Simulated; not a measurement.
# CuCl2 (I4/mmm) in the unnamed code: convergence with scf exx energy threshold

Aim: find how far scf exx energy threshold must go before the results for CuCl2 settle, at HSE06. This setting moves, with any that are tied to it; all else stays.

Program: the unnamed code. These are calculated values, not measurements. Logs are shortened: lines on timing, memory, paths and dates and some standing lists are left out, and cuts for length are marked.

## Step 1: Starting point

Symmetry: I4/mmm, No. 139, tetragonal system. The conventional cell has a = 4.510 Å, b = 4.510 Å, c = 13.720 Å, α = 90.00°, β = 90.00°, γ = 90.00°. Cu (site symmetry 4/mmm) is surrounded by 4 Cl at 2.25 Å. Cl (site symmetry mmm) has 2 Cu at 2.25 Å as nearest neighbours.

Measurements of this composition are mostly on another form, of space group No. 12.

## Step 2: With scf exx energy threshold 0.01

Contents of input.yaml:

```yaml
crystal:
  lattice:
    - [-2.254859, 2.254859, 6.859903]
    - [2.254859, -2.254859, 6.859903]
    - [2.254859, 2.254859, -6.859903]
  atoms:
    - { symbol: Cu, position: [0.0, 0.0, 0.0] }
    - { symbol: Cl, position: [0.0, 0.5, 0.5] }
    - { symbol: Cl, position: [0.5, 0.0, 0.5] }
hamiltonian:
  xc: hse06
  pseudopotentials: { kind: paw }
kpoints:
  mp_grid: { grid: [4, 4, 4] }
scf:
  occupations: { method: gaussian, width: 0.05 }
  exx: { energy_threshold: 0.01 }
output:
  forces: true
  stress: true
  eigenvalues: true
```

Potentials or basis: unnamed-code PAW.

Started as:

```console
$ dft run input.yaml --threads 2 --pin off --max-ram 5632MiB --backend cpu --events-out ev --progress --plain --runs-dir out
```

The log of the run:

```text
Warning: output.stress: scf.convergence.dr2_threshold = 1e-7 eV (the SCF's general default) is looser than the 3e-10 eV advised for a printed stress (1e-10 eV for each atom of the cell: 3). What an SCF threshold leaves in a stress goes as its square root, and in the free energy as the threshold itself, and one threshold admits the most on a small cell: of the crystals measured, under no hybrid functional and no lock of the moments, on runs that ended without the residual-converged pass, on stresses that held no estimate of that error, the worst erred by over 100 MPa in a component at 1e-7 eV an atom and by under 5 at 1e-10. Set scf.convergence.dr2_threshold to 3e-10 eV or tighter. The threshold is an SCF's pass mark: one that does not reach it within its budget of iterations ends unconverged, or closes short of it on a stop that the run arms, and scf.convergence.dr2_threshold's page says what that costs each kind of run
Warning: output.stress: scf.exx.energy_threshold = 1e-2 eV is looser than the 3e-8 eV advised for a stress under a hybrid functional (1e-8 eV for each atom of the cell: 3). Every SCF of the exchange loop can meet its threshold on dr2 while the loop round them stops early: no threshold on dr2 bounds what that leaves in the stress. Set scf.exx.energy_threshold to 3e-8 eV or tighter. The threshold is the loop's pass mark: a loop that does not reach it within its budget of cycles ends unconverged, and scf.exx.energy_threshold's page has the law
Warning: RAYON_NUM_THREADS=2 ignored (pool sized by the plan → 2); use --threads N
basis.fft_grid_basis auto: the FFT boxes are laid along the combinations [[1, 0, 1], [0, 1, 1], [0, 0, 1]] of the cell's own vectors, 4.510, 4.510 and 7.565 Å long. The dense box has 32×32×54 points. Along the cell's own vectors, as sized, it would have 54×54×54, 2.85 times as many. Of the 16 symmetry operations that the crystal satisfies within crystal.symmetry.tolerance (time reversal apart; of a slab, those that keep its plane) the dense box along the cell's own vectors carries 16, and the one as laid loses 12 of those. basis.fft_grid_basis: typed keeps the cell's own vectors: state it where this run's energies or levels are differenced outside the engine with another run's, or held beside a run that keeps those vectors.
Engine: dft, aarch64-unknown-linux-gnu
Pseudopotentials: kind: paw
Pseudopotential: Cu, paw, valence charge 19, recommended cutoff 420 eV (normal), Cu.paw
Pseudopotential: Cl, paw, valence charge 7, recommended cutoff 420 eV (normal), Cl.paw
Functional definition: HSE06
  parameter a = 0.25
  parameter omega = 0.11/bohr
  exchange = pbe_x - a*pbe_x_sr(omega) + a*exact_x_sr(omega)
  correlation = pbe_c
Crystal: 3 atoms, lattice volume = 139.514 Å³
Basis set: ecut = 420 eV, 2759 PW (Γ), FFT grids on a1+a3, a2+a3, a3, exchange–correlation on 64×64×108 points (8 copies of the dense FFT grid, shifted against one another)
Bands: 21, of which v1, the nominal top of the filled ones, is band 17 counted from 1 (16 counted from 0)
Symmetry: 16 space group operations
Space group: I4/mmm (ITA 139), of the structure as read, at distance tolerance 5.2e-5 Å
k-points: 13 of 64
Non-local potential: Cu, projectors of the file, l = 0: 3, l = 1: 2, l = 2: 3, l = 3: 1
Non-local potential: Cl, projectors of the file, l = 0: 2, l = 1: 2, l = 2: 2
PAW form: soft (Blöchl's): semilocal exchange-correlation on the pseudo side does not see the compensation charge
PAW frozen core: Cu, regenerated for the run's functional, and the local potential with it (the file was generated under x = pbe(κ = 0.804, μ = 0.2195149727645171), c = pbe(β = 0.06672455060314922))
PAW frozen core: Cl, regenerated for the run's functional, and the local potential with it (the file was generated under x = pbe(κ = 0.804, μ = 0.2195149727645171), c = pbe(β = 0.06672455060314922))
PAW one-centre angular grid: Cu, 590 points (default); XC on 64 Gauss nodes
PAW one-centre angular grid: Cl, 110 points (default); XC on 64 Gauss nodes
Initial density: superposition of atomic densities (neutral atoms: chi_scale 0, normalization atom), corrected by the library's trained network
Initial wavefunctions: pseudopotential atomic-orbital guess
Functional: x = pbe(κ = 0.804, μ = 0.2195149727645171), c = pbe(β = 0.06672455060314922), warm-up for x = pbe(κ = 0.804, μ = 0.2195149727645171) + 0.25 (exact − pbe) at short range (hse, ω = 0.20786987370883472 Å⁻¹), c = pbe(β = 0.06672455060314922); HSE06 as pw.x's `hse` composes it (authors' and Libxc's form: `xc: wpbeh`)
SCF iter   1: F=—  HF=-8785.118321 eV  |F-HF|=—  |Δ(HF+E_count)|=         —  Δρ=1.84e-3  dr2=3.36e-3  ethr=1.77e-3  ⟨swp⟩=13.3  Hψ=1429  notcnv=0
[... 35 lines left out ...]
SCF iter   2: F=—  HF=-8785.344220 eV  |F-HF|=—  |Δ(HF+E_count)|=   5.41e-7  Δρ=1.22e-5  dr2=1.04e-7  ethr=2.99e-9  ⟨swp⟩=4.0  Hψ=793  notcnv=0
SCF iter   3: F=-8785.344220 eV  HF=-8785.344220 eV  |F-HF|=5.86e-9  |Δ(HF+E_count)|=   7.38e-9  Δρ=2.20e-6  dr2=5.29e-8  ethr=1.68e-10  ⟨swp⟩=3.2  Hψ=678  notcnv=0
SCF 3 converged in 3 iterations: F = -8785.344220 eV  dr2 = 5.29e-8
  Residual-converged pass: ⟨swp⟩=3.0  Hψ=531  notcnv=0  max |occ|·‖R‖ = 6.6e-6 eV (tolerance 6.7e-6 eV)  dr2=5.29e-8  dr2_onsite=1.51e-8  max |Δocc| = 1.6e-12
hybrid outer 2: dexx = +4.910e-7 eV, tail = 1.70e-7 eV, Δε = 5.80e-3 eV (about 4.19e-4 eV left of the loop's levels)
hybrid SCF converged: 2 outer / 10 inner (+10 warm-up), last move |dexx| = 4.91e-7 eV, tail = 1.70e-7 eV
Stability not checked: this state was not tested for a lower state beside it, because the functional holds exact exchange (a hybrid, or Hartree-Fock), whose exchange loop this test does not read (fock_operator; see scf.lower_state_search)
Free energy (F): -8785.344220 eV
Frozen-core exchange: fock
Harris-Foulkes:  -8785.344220 eV  (|F-HF|=5.86e-9)
Internal energy: -8785.338603 eV  (E = F + TS)
E sigma→0 (E₀):  -8785.341412 eV
Entropy (-TS):   -0.005618 eV (-1.873 meV/atom)
Fermi energy:    -1.891990 eV
--- Per-component energies (eV) ---
  E_band       = -878.421170
  E_kinetic    = 618.583032
  E_local      = -9472.050555  (includes V_loc(G=0)·N_el)
  E_nonlocal   = 459.457153
  E_hartree    = 4212.867961
  E_xc         = -241.022182
  E_vxc        = -282.684803  (∫ρ·V_xc dr)
  E_exx        = -138.967124  (= α·E_x^exact, valence–valence)
  E_paw        = -2911.774373  (= ΣΔE_a)
  E_vpaw       = -349.523396  (= ΣTr[D̂ρ^β])
  E_aug_tail   = 0.000458  (compensation charges beyond the density's cutoff)
  E_ewald      = -1311.985403
  E_core_change = -0.447566  (= ΣΔE_core)
  E_smearing   = -0.005618  (= −TS)
  E_closure    = -0.000004  (closes the sum)
  Σ components = -8785.344220   (vs F -8785.344220, Δ=-1.82e-12)
--- Forces (eV/Å), atoms counted from 1 ---
  atom   1  Cu     0.00000000     0.00000000    -0.00000000
  atom   2  Cl    -0.00000000     0.00000000     0.00000000
  atom   3  Cl     0.00000000     0.00000000    -0.00000000
  max |Σ_I F_I| component: 3.20e-30 eV/Å
--- Stress (GPa, compression-positive) ---
       -0.301829       0.000000       0.000000
        0.000000      -0.301829       0.000000
        0.000000       0.000000       0.000638
  P = ⅓ Tr σ = -0.2010 GPa (-2.010 kbar)
--- Band table (eV; the first three rows and the last of 13) ---
  k-point 0: bands = ["-120.0623", "-76.0549", "-76.0549", "-75.4922", "-18.5988", "-17.3802", "-6.6004", "-6.6004", "-6.1393", "-5.6320", "-5.6320", "-5.3242", "-5.2298", "-4.6073", "-3.8055", "-3.3062", "-3.3062", "1.9283", "4.1462", "6.5393", "7.6704"]
  k-point 1: bands = ["-120.0622", "-76.0551", "-76.0551", "-75.4922", "-18.2322", "-17.5995", "-7.8363", "-7.1426", "-6.6675", "-6.0277", "-5.9235", "-5.0725", "-4.3451", "-4.2539", "-3.6900", "-3.5142", "-1.8680", "3.9138", "5.1507", "5.3821", "7.5614"]
  k-point 2: bands = ["-120.0622", "-76.0554", "-76.0554", "-75.4922", "-17.8023", "-17.8023", "-8.9904", "-7.5139", "-7.3196", "-6.1749", "-6.1735", "-4.9878", "-4.4520", "-3.6044", "-3.5995", "-2.4215", "0.0966", "3.8961", "6.7993", "6.8664", "7.0902"]
  k-point 12: bands = ["-120.0622", "-76.0549", "-76.0549", "-75.4921", "-18.5987", "-17.3802", "-6.6007", "-6.6007", "-6.1393", "-5.6319", "-5.6319", "-5.3226", "-5.2459", "-4.6073", "-3.8028", "-3.3062", "-3.3062", "2.0448", "4.4110", "5.8317", "8.3894"]
```

It took 53 s on 2 threads of Arm Neoverse V1, shared host; peak memory 2 GiB.

What came out:

* Free energy: -8785.3442 eV
* Pressure: -0.2 GPa
* Band gap on the k mesh: none (metal or under the smearing width)

## Step 3: With scf exx energy threshold 0.001

Changes to input.yaml since step 2:

```diff
@@ -16,3 +16,3 @@
   occupations: { method: gaussian, width: 0.05 }
-  exx: { energy_threshold: 0.01 }
+  exx: { energy_threshold: 0.001 }
 output:
```

Potentials or basis: unnamed-code PAW.

Started as:

```console
$ dft run input.yaml --threads 2 --pin off --max-ram 5632MiB --backend cpu --events-out ev --progress --plain --runs-dir out
```

Wall time 53 s (2 threads of Arm Neoverse V1, shared host); peak memory 2.1 GiB.

What came out:

* Free energy: -8785.3442 eV
* Pressure: -0.2 GPa
* Band gap on the k mesh: none (metal or under the smearing width)

## Step 4: With scf exx energy threshold 0.0001

Changes to input.yaml since step 3:

```diff
@@ -16,3 +16,3 @@
   occupations: { method: gaussian, width: 0.05 }
-  exx: { energy_threshold: 0.001 }
+  exx: { energy_threshold: 0.0001 }
 output:
```

Started as:

```console
$ dft run input.yaml --threads 2 --pin off --max-ram 5632MiB --backend cpu --events-out ev --progress --plain --runs-dir out
```

Wall time 53 s (2 threads of Arm Neoverse V1, shared host); peak memory 2 GiB.

Results:

* Free energy: -8785.3442 eV
* Pressure: -0.2 GPa
* Band gap on the k mesh: none (metal or under the smearing width)

## Step 5: With scf exx energy threshold 1e-05

Changes to input.yaml since step 4:

```diff
@@ -16,3 +16,3 @@
   occupations: { method: gaussian, width: 0.05 }
-  exx: { energy_threshold: 0.0001 }
+  exx: { energy_threshold: 1.0e-05 }
 output:
```

Started as:

```console
$ dft run input.yaml --threads 2 --pin off --max-ram 5632MiB --backend cpu --events-out ev --progress --plain --runs-dir out
```

Run time: 52 s. Hardware: 2 threads of Arm Neoverse V1, shared host; peak memory 2.1 GiB.

The run converged. Its results:

```yaml
Free_energy: -8785.3442 eV
Pressure: -0.2 GPa
Band_gap_on_the_k_mesh: none (metal or under the smearing width)
```

## Step 6: With scf exx energy threshold 1e-06

Changes to input.yaml since step 5:

```diff
@@ -16,3 +16,3 @@
   occupations: { method: gaussian, width: 0.05 }
-  exx: { energy_threshold: 1.0e-05 }
+  exx: { energy_threshold: 1.0e-06 }
 output:
```

Potentials or basis: unnamed-code PAW.

Started as:

```console
$ dft run input.yaml --threads 2 --pin off --max-ram 5632MiB --backend cpu --events-out ev --progress --plain --runs-dir out
```

Wall time 52 s (2 threads of Arm Neoverse V1, shared host); peak memory 2 GiB.

The run converged. Its results:

| Property | Result |
| --- | --- |
| Free energy | -8785.3442 eV |
| Pressure | -0.2 GPa |
| Band gap on the k mesh | none (metal or under the smearing width) |

## Step 7: With scf exx energy threshold 1e-07

Changes to input.yaml since step 6:

```diff
@@ -16,3 +16,3 @@
   occupations: { method: gaussian, width: 0.05 }
-  exx: { energy_threshold: 1.0e-06 }
+  exx: { energy_threshold: 1.0e-07 }
 output:
```

Started as:

```console
$ dft run input.yaml --threads 2 --pin off --max-ram 5632MiB --backend cpu --events-out ev --progress --plain --runs-dir out
```

It took 58 s on 2 threads of Arm Neoverse V1, shared host; peak memory 2.1 GiB.

Results (log left out):

```yaml
Free_energy: -8785.3442 eV
Pressure: -0.2 GPa
Band_gap_on_the_k_mesh: none (metal or under the smearing width)
```

## Step 8: Result

```
scf exx energy threshold  energy less the tightest run, at zero smearing (meV/atom)  SCF cycles  CPU time (s)  peak memory (GiB)
                    0.01                                                       0.00          20           100                  2
                   0.001                                                       0.00          20           100                2.1
                  0.0001                                                       0.00          20           100                  2
                   1e-05                                                       0.00          21           100                2.1
                   1e-06                                                       0.00          21            99                  2
                   1e-07                                                       0.00          24           110                2.1
```

Against the tightest run, the energy stays within 1 meV/atom from 0.01 on. The tightest run that finished is the yardstick and may itself not be fully converged.

Caveats: all runs use coarse meshes; an odd number of electrons without spin polarisation forces a metal; a magnetic or distorted state may lie lower; the run has no spin polarisation; the PAW data sets come from PBE, with cores solved anew for the run's functional, which leaves a small shift of forces and pressure; the thresholds are loose for stress.
